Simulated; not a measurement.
**CdF2: checking dH/dP = V**

Level of theory: DFT PBE, scalar-relativistic, plane waves, PAW. (420 eV cutoff, 8×8×8 k-mesh, Gaussian smearing of 0.02 eV, no spin polarisation)

Reference structure (relaxed):

```xyz
3
Lattice="0.0000 2.7407 2.7407 2.7407 0.0000 2.7407 2.7407 2.7407 0.0000" Properties=species:S:1:pos:R:3 pbc="T T T"
Cd    0.0000    0.0000    0.0000
F     1.3704    1.3704    1.3704
F     4.1111    4.1111    4.1111
```

Cell and atoms were relaxed at each target pressure within the start's symmetry (Fm-3m), at zero temperature; other phases can be more stable under pressure. H = E + PV with P the target; E is the free energy at the smearing used, whose derivative the pressure is, per atom and counted from zero pressure.

| P (GPa) | V (Å³/atom) | E − E0 (meV) | H − H0 (meV) |
| --- | --- | --- | --- |
| 0 | 13.725 | 0.0 | 0.0 |
| 3 | 13.321 | 3.7 | 253.1 |
| 8 | 12.772 | 22.2 | 659.9 |
| 15 | 12.166 | 65.2 | 1204.2 |
| 30 | 11.250 | 191.0 | 2297.4 |
| 60 | 10.096 | 505.2 | 4286.2 |

Problem. Thermodynamics gives dH/dP = V along a relaxed path. Integrate V over P by the trapezoid rule and compare with the computed enthalpies.

Solution. With 1 eV/Å³ = 160.22 GPa, each step adds the mean volume times ΔP / 160.22:
```tsv
P (GPa)	∫V dP (meV)	H − H0 (meV)	difference (meV)
3	253.2	253.1	0.1
8	660.4	659.9	0.5
15	1205.2	1204.2	1.0
30	2301.3	2297.4	3.8
60	4299.8	4286.2	13.5
```

V(P) curves upward, so the trapezoid rule runs high; integrating a smooth curve through the same points (P as a polynomial of degree 4 in ln V) puts that excess at about 13.0 meV at 60 GPa, against the 13.5 meV found.

Problem. At 60 GPa, how much of the enthalpy change is stored energy and how much is the PV term?

Solution. E rises by 505 meV/atom and PV is 60 × 10.096 / 160.22 = 3781 meV/atom, so PV makes 88 % of ΔH. So between rival structures at high pressure a small difference in volume can outweigh the difference in energy: 1 % of this volume is worth 37.8 meV/atom at this pressure.

Problem. What bulk modulus do the lowest pressures give?

Solution. From the pressures that the runs reached, -2.95 GPa (14.204 Å³) and 3.00 GPa (13.321 Å³), B = −ΔP/Δln V = 5.95 / 0.0642 = 93 GPa, a mean over that range.

Problem. The gap is 2.794 eV at -2.95 GPa and 3.022 eV at 3.00 GPa. What pressure coefficient and volume deformation potential follow?

Solution. dE_g/dP = 38.4 meV/GPa, and a_V = dE_g/d ln V = −B dE_g/dP = -3.56 eV. A gap that opens under pressure, with a_V of several eV below zero, is what an s-like antibonding conduction edge gives, since compression pushes it up. If the edges move to other points of the zone within the range, this is a mean of two slopes. Gaps are Kohn–Sham gaps over the whole zone.

Cost: 13 of the runs behind this (inputs of 3 atoms) took 2 to 7.8 s of wall time each (median 3.8 s), on one thread of Arm Neoverse V1 or Intel Xeon 6975P-C (Granite Rapids). Among them: PBE cell relaxation, 7.2 s. Launch command: `dft run input.yaml --threads 1 --pin off --max-ram 2560MiB --backend cpu --events-out ev --progress --plain --runs-dir out`. The hosts were shared with other jobs. The program was a development build.
